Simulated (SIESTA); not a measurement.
NaTiO2 in SIESTA: the effect of basis

NaTiO2:

```xyz
4
Lattice="1.5066 0.8698 5.3990 -1.5066 0.8698 5.3990 0.0000 -1.7397 5.3990" Properties=species:S:1:pos:R:3 pbc="T T T"
Ti    0.0000    0.0000    8.0986
Na    0.0000    0.0000    0.0000
O     0.0000    0.0000    3.8257
O     0.0000    0.0000   12.3714
```

The cell comes from a database or a generator and needn't be the stable form of this composition.

Alike in all runs:

```yaml
Program: SIESTA 5.4.2
Task: band structure
Functional: PBEsol
Potentials_or_basis: PseudoDojo 0.4 standard (PBEsol files)
Grid_cutoff: 800 Ry
Energy_shift: 0.003 Ry
k_mesh: 10 × 10 × 10
Occupations: fermi-dirac, width 0.05 eV
Spin: no spin polarisation
```

| basis | pressure (GPa) | largest force (eV/Å) |
| --- | --- | --- |
| SZP | ? | ? |
| DZP | -2.3 | 0.17 |
| TZP | -2.9 | 0.10 |
| TZDP | -2.6 | 0.07 |

Problem. What does the run with basis SZP give?

Solution. Pressure -1.1 GPa; largest force 0.21 eV/Å.

Caveats: the basis of atomic orbitals isn't converged, which shifts pressures, moduli and gaps; an odd number of electrons without spin polarisation forces a metal; a magnetic or distorted state may lie lower.

Time and hardware: 4 timed runs behind this (PBEsol band structure; inputs of 4 atoms) needed 4.9 to 15 min of wall time each, on one thread of Arm Neoverse V1. Launch command of the longest: `siesta NaTiO2.fdf > NaTiO2.out 2>&1`. The hosts were shared with other jobs.
